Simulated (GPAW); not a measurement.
The system is MgCdS2.

```
CELL_PARAMETERS angstrom
3.80768 0.00000 0.00000
0.00000 3.80768 0.00000
0.00000 0.00000 5.38570
ATOMIC_POSITIONS crystal
Cd 0.00000 0.00000 0.00000
S 0.50000 0.50000 0.00000
S 0.00000 0.00000 0.50000
Mg 0.50000 0.50000 0.50000
```

The cell comes from a database or a generator and needn't be the stable form of this composition.

```yaml
Program: GPAW 26.7.0
Task: relaxation of cell and atoms
Functional: PBEsol
Dispersion: D3(BJ)+ATM
Potentials_or_basis: PAW data sets generated in the run's folder for this functional
Cutoff: 800 eV
Basis: pw
k_mesh: 5 × 5 × 4
Occupations: fermi-dirac, width 0.05 eV
Spin: no spin polarisation
```

At the start: pressure -5.4 GPa; volume 19.52 Å³/atom.

Question: How do energy, volume and symmetry change on relaxing?

Answer: Over 4 steps the energy falls by 24.4 meV/atom and the volume is 18.17 Å³/atom (-6.9 %); space group P4/mmm (No. 123, to 0.05 Å).

The path:
```csv
step,energy change (eV),largest force (eV/Å),pressure (GPa),volume (Å³)
1,0.0000,0.0000,-5.44,78.08
2,-0.0178,0.0000,-4.99,77.53
3,-0.0968,0.0000,0.57,72.19
4,-0.0976,0.0000,-0.05,72.68
```

Final structure:
```xyz
4
Lattice="3.7185 0.0000 0.0000 0.0000 3.7185 0.0000 0.0000 0.0000 5.2566" Properties=species:S:1:pos:R:3 pbc="T T T"
Cd    0.0000    0.0000    0.0000
S     1.8593    1.8593    0.0000
S     0.0000    0.0000    2.6283
Mg    1.8593    1.8593    2.6283
```

Caveat: the real-space grid changes only in steps as the cell moves.

Timing: the GPAW run behind this (4 atoms in its input) took 2.2 min of wall time on one thread of Arm Neoverse V1. The host was shared with other jobs.
